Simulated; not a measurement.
Input and command of a plane-wave DFT calculation:

```yaml
crystal:
  lattice:
    - [0.0, 1.7467376834, 1.8386712457]
    - [1.7467376834, 0.0, 1.8386712457]
    - [1.7467376834, 1.7467376834, 0.0]
  atoms:
    - { symbol: Ni, position: [0.0, 0.0, 0.0] }
    - { symbol: H, position: [0.5, 0.5, 0.5] }
basis:
  ecutwfc: 420
kpoints:
  mp_grid: { grid: [22, 22, 22] }
hamiltonian:
  xc: pbe
scf:
  occupations: { method: gaussian, width: 0.15 }
output:
  forces: true
  stress: true
  eigenvalues: true
  write_density: true
  write_potential: true
  elf: true
  volumetric_format: npy
```

```bash
dft run input.yaml --threads 1 --pin off --max-ram 1228MiB --backend cpu --events-out ev --progress --plain --runs-dir out
```

Processor: Arm Neoverse N1, 1 thread, on a host shared with other jobs.

Estimate time, memory and problem size.

About 20 s on 1 thread of Arm Neoverse N1 (shared host), peak memory 0.4 GiB. It solves 14 bands at 834 k points (the mesh reduced by the symmetry that the task leaves, which can be less than the crystal's) with about 199 plane waves, in 6 SCF iterations.
